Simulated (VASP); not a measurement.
AlPt:

```
CELL_PARAMETERS angstrom
3.09155 0.00000 0.00000
0.00000 3.09155 0.00000
0.00000 0.00000 3.09155
ATOMIC_POSITIONS crystal
Pt 0.50000 0.50000 0.50000
Al 0.00000 0.00000 0.00000
```

Measurements of this composition are mostly on another form, of space group No. 198.

* Program: VASP 6.6.1
* Task: single point
* Functional: PBE
* Potentials or basis: VASP PAW PBE potentials, release 64 (Pt, Al)
* Cutoff: 520 eV
* k mesh: 9 × 9 × 9
* Occupations: fermi-dirac, width 0.05 eV
* Spin: no spin polarisation

On this cell: pressure -0.4 GPa; largest force zero by symmetry; band gap on the k mesh none (metal or under the smearing width).

The same run follows on a disturbed copy (atoms moved at random, drawn with an rms of 0.05 Å):

```
Pt Al
1.0
     3.09155    0.00000    0.00000
     0.00000    3.09155    0.00000
     0.00000    0.00000    3.09155
Pt Al
1 1
Direct
  0.50628 0.51970 0.49067
  0.99902 0.99472 0.00385
```

**Question.** What changes?

**Answer.** The energy (extrapolated to zero smearing) moves by +7.7 meV/atom; pressure 0.1 GPa; largest force 0.347 eV/Å; band gap on the k mesh none (metal or under the smearing width).

Forces in eV/Å, atoms in the order of the input:
```
Pt  -0.088 -0.295  0.159
Al   0.088  0.295 -0.159
```

Stress tensor (GPa, compression positive):
```
 0.17  0.22 -0.12
 0.22 -0.06 -0.40
-0.12 -0.40  0.12
```

Of two timed runs behind this (PBE single point; inputs of 2 atoms), the shorter needed 6.7 s of wall time and the longer 52 s, on one MPI rank of AMD EPYC 9R45 (Zen 5). Launch command: `mpirun -np 1 vasp_std > vasp.out`. The hosts were shared with other jobs.
